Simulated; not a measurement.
**Varying the input for HgF**

All trials start from this input:

```yaml
crystal:
  lattice:
    - [-1.83, 1.83, 5.45]
    - [1.83, -1.83, 5.45]
    - [1.83, 1.83, -5.45]
  atoms:
    - { symbol: Hg, position: [0.111, 0.111, 0.0] }
    - { symbol: Hg, position: [0.889, 0.889, 0.0] }
    - { symbol: F, position: [0.323, 0.323, 0.0] }
    - { symbol: F, position: [0.677, 0.677, 0.0] }
basis:
  ecutwfc: 420
kpoints:
  mp_grid: { grid: [6, 6, 6] }
hamiltonian:
  xc: pbe
scf:
  occupations: { method: gaussian, width: 0.1 }
output:
  forces: true
  stress: true
  eigenvalues: true
```

Command:

```bash
dft run input.yaml --threads 1 --pin off --max-ram 1331MiB --backend cpu --events-out ev --progress --plain --runs-dir out
```

The run converges in 7 SCF iterations on 30 irreducible k-points: pressure 3.96 GPa, largest force 2.553 eV/Å, gap on the sampled k-points 1.36 eV.

These settings were drawn at random to show what each does; none of the numbers is a converged property of the crystal. Each trial's input is given as a difference from the reference's; energies are extrapolated to zero smearing where there is one, and pressure is positive in compression. Charged cells sit in a uniform background, and their pressures hang on that convention.

Trial 1:

```diff
 kpoints:
-  mp_grid: { grid: [6, 6, 6] }
+  mp_grid: { grid: [3, 3, 6], shift: [0, 0, 0.5] }
 hamiltonian:
-  xc: pbe
+  xc: blyp
```

What does the program give?

The run converges in 7 SCF iterations on 12 irreducible k-points: pressure 7.13 GPa, largest force 2.718 eV/Å, gap on the sampled k-points 2.15 eV. It warns that the mesh lowers the symmetry. Forces of BLYP on these PAW sets can be off by 10 %.

Trial 2:

```diff
+total_charge: -2
 scf:
+  n_extra_bands: 5
```

What happens?

The run converges in 8 SCF iterations on 30 irreducible k-points: pressure 24.73 GPa (with the neutralising background of the charged cell), largest force 2.792 eV/Å, no gap.

Trial 3:

```diff
 kpoints:
-  mp_grid: { grid: [6, 6, 6] }
+  mp_grid: { grid: [8, 8, 8] }
```

What does the program give?

The run converges in 7 SCF iterations on 59 irreducible k-points: energy 0.05 meV per atom below the reference, pressure 3.96 GPa, largest force 2.554 eV/Å, gap on the sampled k-points 1.37 eV.

Trial 4:

```diff
 crystal:
   lattice:
-    - [-1.83, 1.83, 5.45]
-    - [1.83, -1.83, 5.45]
-    - [1.83, 1.83, -5.45]
+    - [-1.8458106223, 1.7642580921, 5.6191824658]
+    - [1.7777173325, -2.0395761132, 5.688764348]
+    - [1.7880595589, 1.9818250498, -5.7116287004]
+total_charge: 0.1
 kpoints:
-  mp_grid: { grid: [6, 6, 6] }
+  mp_grid: { grid: [2, 2, 2] }
 scf:
+  max_iter: 54
+relax:
+  adjacent_minimum: "off"
+  max_steps: 0
+  f_tol: 0.001
+  cell: {}
```

What does the program give?

The program refuses the input:

```text
Error: invalid value for `relax.max_steps`: must be ≥ 1; got 0
```

Next try, with these keys changed back:

```diff
-relax:
-  adjacent_minimum: "off"
-  max_steps: 0
-  f_tol: 0.001
-  cell: {}
```

The run converges in 8 SCF iterations on 8 irreducible k-points: pressure 0.93 GPa (with the neutralising background of the charged cell), largest force 1.528 eV/Å, no gap.

Trial 5:

```diff
 kpoints:
-  mp_grid: { grid: [6, 6, 6] }
+  mp_grid: { grid: [2, 2, 2], shift: [0.5, 0.5, 0] }
```

What happens?

The run converges in 7 SCF iterations on 3 irreducible k-points: energy 65.1 meV per atom below the reference, pressure 2.54 GPa, largest force 2.568 eV/Å, gap on the sampled k-points 3.25 eV. It warns that the mesh lowers the symmetry.

Trial 6:

```diff
+total_charge: 0.25
```

What does the program give?

The run converges in 9 SCF iterations on 30 irreducible k-points: pressure 2.74 GPa (with the neutralising background of the charged cell), largest force 2.914 eV/Å, no gap.

Trial 7 (volume scaled):

```diff
 crystal:
   lattice:
-    - [-1.83, 1.83, 5.45]
-    - [1.83, -1.83, 5.45]
-    - [1.83, 1.83, -5.45]
+    - [-1.7483293623, 1.7483293623, 5.2067732373]
+    - [1.7483293623, -1.7483293623, 5.2067732373]
+    - [1.7483293623, 1.7483293623, -5.2067732373]
 basis:
-  ecutwfc: 420
+  ecutwfc: "16 Ry"
 kpoints:
-  mp_grid: { grid: [6, 6, 6] }
+  mp_grid: { grid: [4, 4, 4] }
 scf:
-  occupations: { method: gaussian, width: 0.1 }
+  occupations: { method: fermi_dirac, width: "300 K" }
```

What does the program give?

The run converges in 8 SCF iterations on 13 irreducible k-points: energy 6.07 eV per atom above the reference, pressure 13.29 GPa (unreliable at so low a cutoff), largest force 4.945 eV/Å (unreliable too), gap on the sampled k-points 1.24 eV. It warns that the cutoff lies under the recommended one, 420 eV for these potentials.

Trial 8 (origin moved):

```diff
 crystal:
   atoms:
-    - { symbol: Hg, position: [0.111, 0.111, 0.0] }
-    - { symbol: Hg, position: [0.889, 0.889, 0.0] }
-    - { symbol: F, position: [0.323, 0.323, 0.0] }
-    - { symbol: F, position: [0.677, 0.677, 0.0] }
+    - { symbol: Hg, position: [0.316, 0.542, 0.162] }
+    - { symbol: Hg, position: [1.094, 1.32, 0.162] }
+    - { symbol: F, position: [0.528, 0.754, 0.162] }
+    - { symbol: F, position: [0.882, 1.108, 0.162] }
+total_charge: -1
 basis:
-  ecutwfc: 420
+  ecutwfc: 240
 kpoints:
-  mp_grid: { grid: [6, 6, 6] }
+  mp_grid: { grid: [6, 3, 7] }
 scf:
+  mixing: { beta: 0.063, globalisation: backtrack }
+  initial_density: { chi_scale: 0, normalization: atom }
+  max_iter: 98
 output:
-  stress: true
+  stress: false
```

What happens?

The run converges in 22 SCF iterations on 64 irreducible k-points: largest force 2.705 eV/Å (unreliable at so low a cutoff), no gap. It warns that the cutoff lies under the recommended one, 420 eV for these potentials; that the mesh lowers the symmetry.

Trial 9:

```diff
 crystal:
+  symmetry: { detect: false }
 basis:
-  ecutwfc: 420
+  ecutwfc: 240
```

What happens?

The run converges in 8 SCF iterations on 112 irreducible k-points: energy 2.96 eV per atom above the reference, pressure 4.78 GPa (unreliable at so low a cutoff), largest force 2.327 eV/Å (unreliable too), gap on the sampled k-points 1.25 eV. It warns that the cutoff lies under the recommended one, 420 eV for these potentials.

Trial 10:

```diff
 basis:
+  ecutrho_ratio: 12
 kpoints:
-  mp_grid: { grid: [6, 6, 6] }
+  mp_grid: { grid: [4, 4, 4] }
```

What happens?

The run converges in 7 SCF iterations on 13 irreducible k-points: energy 1.35 meV per atom above the reference, pressure 4.02 GPa, largest force 2.549 eV/Å, gap on the sampled k-points 1.38 eV.

Wall-clock times with 4 atoms in the input, where recorded: BLYP single point, 3.4 s; PBE single point (10 runs), 1.6 to 20 s each. They ran on one thread (processor not recorded). Each time covers all that its run computed. The program was a development build.
